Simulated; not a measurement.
Input file:

```yaml
crystal:
  lattice:
    - [0.0, 3.3482072125, 3.3482072125]
    - [3.3482072125, 0.0, 3.3482072125]
    - [3.3482072125, 3.3482072125, 0.0]
  atoms:
    - { symbol: Sn, position: [0.0, 0.0, 0.0] }
    - { symbol: S, position: [0.75, 0.75, 0.75] }
basis:
  ecutwfc: 420
kpoints:
  mp_grid: { grid: [10, 10, 10] }
hamiltonian:
  xc: pbesol
scf:
  occupations: { method: gaussian, width: 0.05 }
output:
  forces: true
  stress: true
  eigenvalues: true
```

Command:
```bash
dft run input.yaml --threads 1 --pin off --max-ram 1331MiB --backend cpu --events-out ev --progress --plain --runs-dir out
```

Level of theory: DFT PBEsol, scalar-relativistic, plane waves, PAW.

From the run's log, abridged:

```
Pseudopotentials: kind: paw
Pseudopotential: Sn, paw, valence charge 14, recommended cutoff 420 eV (normal)
Pseudopotential: S, paw, valence charge 6, recommended cutoff 420 eV (normal)
Functional definition: PBEsol
Crystal: 2 atoms, lattice volume = 75.070 Å³
Basis set: ecut = 420 eV, 1459 PW (Γ), exchange–correlation on 64×64×64 points (8 copies of the dense FFT grid, shifted against one another)
Bands: 14, of which v1, the nominal top of the filled ones, is band 10 counted from 1 (9 counted from 0)
Symmetry: 24 space group operations
Space group: F-43m (ITA 216), of the structure as read, at distance tolerance 4.2e-5 Å
k-points: 47 of 1000 (time reversal used)
Initial density: superposition of atomic densities (neutral atoms: chi_scale 0, normalization atom), corrected by the library's trained network
Initial wavefunctions: pseudopotential atomic-orbital guess
Functional: x = pbesol(κ = 0.804, μ = 0.12345679), c = pbesol(β = 0.046)
SCF iter   1: F=—  HF=-6834.777257 eV  |F-HF|=—  |Δ(HF+E_count)|=         —  Δρ=1.56e-3  dr2=1.79e-3  ethr=1.77e-3  ⟨swp⟩=6.1  Hψ=3965  notcnv=0
SCF iter   2: F=—  HF=-6834.776809 eV  |F-HF|=—  |Δ(HF+E_count)|=   4.49e-4  Δρ=8.11e-4  dr2=6.52e-4  ethr=8.95e-6  ⟨swp⟩=2.0  Hψ=1412  notcnv=0
SCF iter   3: F=—  HF=-6834.777244 eV  |F-HF|=—  |Δ(HF+E_count)|=   4.35e-4  Δρ=4.59e-4  dr2=2.87e-4  ethr=3.26e-6  ⟨swp⟩=2.0  Hψ=1168  notcnv=0
SCF iter   4: F=—  HF=-6834.777320 eV  |F-HF|=—  |Δ(HF+E_count)|=   7.58e-5  Δρ=1.07e-4  dr2=7.53e-6  ethr=1.43e-6  ⟨swp⟩=2.0  Hψ=828  notcnv=0
SCF iter   5: F=—  HF=-6834.777311 eV  |F-HF|=—  |Δ(HF+E_count)|=   9.53e-6  Δρ=6.94e-5  dr2=2.42e-6  ethr=3.76e-8  ⟨swp⟩=2.0  Hψ=1128  notcnv=0
SCF iter   6: F=-6834.777311 eV  HF=-6834.777311 eV  |F-HF|=8.44e-8  |Δ(HF+E_count)|=   6.43e-8  Δρ=1.06e-5  dr2=8.00e-8  ethr=5.00e-10  ⟨swp⟩=5.0  Hψ=3659  notcnv=0
SCF 1 converged in 6 iterations: F = -6834.777311 eV  dr2 = 8.00e-8
SCF converged after 6 iterations
Free energy (F): -6834.777311 eV
Harris-Foulkes:  -6834.777311 eV  (|F-HF|=8.44e-8)
Internal energy: -6834.777311 eV  (E = F + TS)
E sigma→0 (E₀):  -6834.777311 eV
Fermi energy:    4.012517 eV
--- Per-component energies (eV) ---
  E_band       = -188.341899
  E_kinetic    = 287.728048
  E_local      = -1486.977872  (includes V_loc(G=0)·N_el)
  E_nonlocal   = -2.593811
  E_hartree    = 773.608395
  E_xc         = -473.986220
  E_vxc        = -181.842736  (∫ρ·V_xc dr)
  E_paw        = -4644.397722  (= ΣΔE_a)
  E_vpaw       = -351.880653  (= ΣTr[D̂ρ^β])
  E_aug_tail   = 0.000001  (compensation charges beyond the density's cutoff)
  E_ewald      = -1288.504919
  E_core_change = 0.346789  (= ΣΔE_core)
  E_smearing   =  0.000000  (= −TS)
--- Forces (eV/Å), atoms counted from 1 ---
  atom   1  Sn     0.00000000     0.00000000     0.00000000
  atom   2  S      0.00000000     0.00000000     0.00000000
--- Stress (GPa, compression-positive) ---
       -3.805300       0.000000       0.000000
        0.000000      -3.805300       0.000000
        0.000000       0.000000      -3.805300
  P = ⅓ Tr σ = -3.8053 GPa (-38.053 kbar)
--- Band table (eV; the first three rows and the last of 47) ---
  k-point 0: bands = ["-17.6511", "-17.6511", "-17.6511", "-17.6430", "-17.6430", "-8.5885", "-1.2496", "1.8111", "1.8111", "1.8111", "5.7287", "5.7287", "5.7287", "9.1074"]
  k-point 1: bands = ["-17.6513", "-17.6508", "-17.6508", "-17.6430", "-17.6430", "-8.5502", "-1.4444", "1.7612", "1.7612", "1.9055", "5.6671", "5.8178", "5.8178", "9.4978"]
  k-point 2: bands = ["-17.6518", "-17.6501", "-17.6501", "-17.6429", "-17.6429", "-8.4453", "-1.8970", "1.6404", "1.6404", "2.0376", "5.7261", "6.0271", "6.0271", "10.2449"]
  k-point 46: bands = ["-17.6551", "-17.6475", "-17.6451", "-17.6437", "-17.6416", "-7.9614", "-3.1316", "0.5184", "0.5812", "3.8205", "5.3613", "6.5234", "7.9943", "9.2336"]
```

The run converged.

Timing: the PBEsol single point behind this (2 atoms in its input) needed 10 s of wall time on one thread (processor not recorded). The program was a development build.
